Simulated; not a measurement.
# NiS (P6_3/mmc): single point with LDA

Aim: the single point of NiS with LDA.

All numbers are computed with an electronic-structure code; they aren't measurements. Logs are shortened: lines on timing, memory, paths and dates and some standing lists are left out, and cuts for length are marked.

### 1 The structure

The structure is hexagonal, space group P6_3/mmc (No. 194). Conventional cell: a = 3.425 Å, b = 3.425 Å, c = 5.340 Å, α = 90.00°, β = 90.00°, γ = 120.00°. Around Ni (site symmetry -3m) lie 6 S at 2.39 Å and 2 Ni at 2.67 Å. S (site symmetry -6m2) has 6 Ni at 2.39 Å as nearest neighbours.

### 2 Single point, LDA

input.yaml reads:

```yaml
crystal:
  lattice:
    - [3.42500121, 0.0, 0.0]
    - [-1.71250061, 2.96613806, 0.0]
    - [0.0, 0.0, 5.33999987]
  atoms:
    - { symbol: Ni, position: [0.0, 0.0, 0.0] }
    - { symbol: Ni, position: [0.0, 0.0, 0.5] }
    - { symbol: S, position: [0.3333333333, 0.6666666667, 0.25] }
    - { symbol: S, position: [0.6666666667, 0.3333333333, 0.75] }
hamiltonian:
  xc: lda
  pseudopotentials: { kind: paw }
kpoints:
  mp_grid: { grid: [6, 6, 4] }
scf:
  occupations: { method: gaussian, width: 0.05 }
output:
  forces: true
  stress: true
  eigenvalues: true
```

Potentials or basis: built-in PAW.

The run is started by

```
dft run input.yaml --threads 2 --pin off --max-ram 5632MiB --backend cpu --events-out ev --progress --plain --runs-dir out
```

Standard output:

```text
Warning: RAYON_NUM_THREADS=2 ignored (pool sized by the plan → 2); use --threads N
Engine: dft, x86_64-unknown-linux-gnu
Pseudopotentials: kind: paw
Pseudopotential: Ni, paw, valence charge 18, recommended cutoff 420 eV (normal), Ni.paw
Pseudopotential: S, paw, valence charge 6, recommended cutoff 420 eV (normal), S.paw
Functional definition: SPW92
  exchange = slater_x
  correlation = pw_c
Crystal: 4 atoms, lattice volume = 54.249 Å³
Basis set: ecut = 420 eV, 1085 PW (Γ)
Bands: 29, of which v1, the nominal top of the filled ones, is band 24 counted from 1 (23 counted from 0)
Symmetry: 24 space group operations
Space group: P63/mmc (ITA 194), of the structure as read, at distance tolerance 3.8e-5 Å
k-points: 21 of 144
Non-local potential: Ni, projectors of the file, l = 0: 3, l = 1: 2, l = 2: 3, l = 3: 1
Non-local potential: S, projectors of the file, l = 0: 2, l = 1: 2, l = 2: 2
PAW form: soft (Blöchl's): semilocal exchange-correlation on the pseudo side does not see the compensation charge
PAW frozen core: Ni, regenerated for the run's functional, and the local potential with it (the file was generated under x = pbe(κ = 0.804, μ = 0.2195149727645171), c = pbe(β = 0.06672455060314922))
PAW frozen core: S, regenerated for the run's functional, and the local potential with it (the file was generated under x = pbe(κ = 0.804, μ = 0.2195149727645171), c = pbe(β = 0.06672455060314922))
PAW one-centre angular grid: Ni, 590 points (default); XC on 64 Gauss nodes
PAW one-centre angular grid: S, 110 points (default); XC on 64 Gauss nodes
Initial density: superposition of atomic densities (neutral atoms: chi_scale 0, normalization atom), corrected by the library's trained network
Initial wavefunctions: pseudopotential atomic-orbital guess
Functional: x = slater, c = lda
SCF iter   1: F=—  HF=-13287.221434 eV  |F-HF|=—  |Δ(HF+E_count)|=         —  Δρ=1.15e-2  dr2=2.83e-2  ethr=1.77e-3  ⟨swp⟩=5.4  Hψ=2469  notcnv=0
preconditioner: auto → Resta (q_TF=auto, 2.673 Å⁻¹)  ε∞=14.0  [insulator: Δε(μ)=0.057 eV  Ē_g=7.897 eV  σ=0.050 eV  W_gap=0.56  n_scr=22 (ndim 8)  ℏωp=28.5 eV  f_vac=0.000  D(μ)=2.80/eV (n_scr^D=22)  ε∞_Penn≈14.0]
SCF iter   2: F=—  HF=-13287.212064 eV  |F-HF|=—  |Δ(HF+E_count)|=   9.37e-3  Δρ=4.86e-3  dr2=1.05e-2  ethr=5.89e-5  ⟨swp⟩=2.1  Hψ=1197  notcnv=0  defer=17
SCF iter   3: F=—  HF=-13287.209886 eV  |F-HF|=—  |Δ(HF+E_count)|=   2.18e-3  Δρ=1.89e-3  dr2=2.11e-3  ethr=2.20e-5  ⟨swp⟩=1.0  Hψ=589  notcnv=0  defer=17
SCF iter   4: F=—  HF=-13287.209418 eV  |F-HF|=—  |Δ(HF+E_count)|=   4.67e-4  Δρ=3.03e-4  dr2=4.29e-5  ethr=4.40e-6  ⟨swp⟩=2.2  Hψ=903  notcnv=0  defer=17
SCF iter   5: F=—  HF=-13287.209416 eV  |F-HF|=—  |Δ(HF+E_count)|=   2.47e-6  Δρ=4.66e-5  dr2=5.83e-7  ethr=8.93e-8  ⟨swp⟩=2.1  Hψ=814  notcnv=0  defer=17
SCF iter   6: F=-13287.209416 eV  HF=-13287.209416 eV  |F-HF|=2.27e-8  |Δ(HF+E_count)|=   1.60e-7  Δρ=1.37e-5  dr2=5.50e-8  ethr=2.08e-10  ⟨swp⟩=8.2  Hψ=3005  notcnv=0
SCF 1 converged in 6 iterations: F = -13287.209416 eV  dr2 = 5.50e-8
SCF converged after 6 iterations
Free energy (F): -13287.209416 eV
Harris-Foulkes:  -13287.209416 eV  (|F-HF|=2.27e-8)
Internal energy: -13287.205731 eV  (E = F + TS)
E sigma→0 (E₀):  -13287.207573 eV
Entropy (-TS):   -0.003685 eV (-0.921 meV/atom)
Fermi energy:    12.631897 eV
--- Per-component energies (eV) ---
  E_band       = -702.366313
  E_kinetic    = 781.131092
  E_local      = -8986.585287  (includes V_loc(G=0)·N_el)
  E_nonlocal   = 1348.153539
  E_hartree    = 3813.219914
  E_xc         = -360.543645
  E_vxc        = -393.042745  (∫ρ·V_xc dr)
  E_paw        = -4272.731204  (= ΣΔE_a)
  E_vpaw       = -1078.446989  (= ΣTr[D̂ρ^β])
  E_aug_tail   = 0.000809  (compensation charges beyond the density's cutoff)
  E_ewald      = -5611.025584
  E_core_change = 1.174636  (= ΣΔE_core)
  E_smearing   = -0.003685  (= −TS)
  E_closure    = -0.000000  (closes the sum)
  Σ components = -13287.209416   (vs F -13287.209416, Δ=0.00e0)
--- Forces (eV/Å), atoms counted from 1 ---
  atom   1  Ni     0.00000000     0.00000000     0.00000000
  atom   2  Ni     0.00000000    -0.00000000     0.00000000
  atom   3  S     -0.00000000     0.00000000     0.00000000
  atom   4  S      0.00000000    -0.00000000    -0.00000000
  max |Σ_I F_I| component: 1.85e-17 eV/Å
--- Stress (GPa, compression-positive) ---
      -10.888358       0.000000      -0.000000
        0.000000     -10.888358      -0.000000
       -0.000000      -0.000000     -16.451562
  P = ⅓ Tr σ = -12.7428 GPa (-127.428 kbar)
--- Band table (eV; the first three rows and the last of 21) ---
  k-point 0: bands = ["-89.8563", "-89.8517", "-50.7509", "-50.6943", "-50.6893", "-50.6893", "-50.6840", "-50.6840", "-3.0056", "-0.7194", "4.9408", "7.9403", "7.9403", "9.5371", "10.2424", "10.2424", "10.3549", "10.3549", "11.1674", "11.1674", "11.2000", "11.2000", "11.7741", "12.2535", "14.2121", "14.2121", "16.2914", "16.8560", "19.3855"]
  k-point 1: bands = ["-89.8556", "-89.8524", "-50.7426", "-50.7026", "-50.6885", "-50.6885", "-50.6848", "-50.6848", "-2.7671", "-1.2148", "5.8051", "8.1357", "8.1357", "9.3068", "9.5784", "9.5784", "10.3535", "10.3535", "10.9475", "10.9475", "11.0502", "11.8481", "12.1580", "12.1580", "13.9707", "13.9707", "16.8362", "17.7273", "19.5079"]
  k-point 2: bands = ["-89.8540", "-89.8540", "-50.7226", "-50.7226", "-50.6866", "-50.6866", "-50.6866", "-50.6866", "-2.1003", "-2.1003", "7.6901", "7.6901", "8.7040", "8.7040", "8.7040", "8.7040", "10.6368", "10.6368", "10.6368", "10.6368", "11.1297", "11.1297", "13.2448", "13.2448", "13.2448", "13.2448", "17.9142", "17.9142", "20.0649"]
  k-point 20: bands = ["-89.8538", "-89.8538", "-50.7221", "-50.7221", "-50.6893", "-50.6893", "-50.6892", "-50.6892", "-0.6060", "-0.6060", "6.2332", "6.2332", "6.5202", "6.5202", "8.4162", "8.4162", "10.7035", "10.7035", "10.8709", "10.8709", "11.2712", "11.2712", "11.5060", "11.5060", "13.9879", "13.9879", "18.0959", "18.0959", "18.6277"]
```

Run time: 1.8 s. Hardware: 2 threads of Intel Xeon at 2.70GHz, shared host; peak memory 0.35 GiB.

Results:

```
Free energy            : -13287.2094 eV
Pressure               : -12.7 GPa
Band gap on the k mesh : none (metal or under the smearing width)
```

Caveat: the run has no spin polarisation; the PAW data sets come from PBE, with cores solved anew for the run's functional, which leaves a small shift of forces and pressure. With open d or f shells a metallic result of LDA can be an artefact of self-interaction; +U or a hybrid may open a gap.
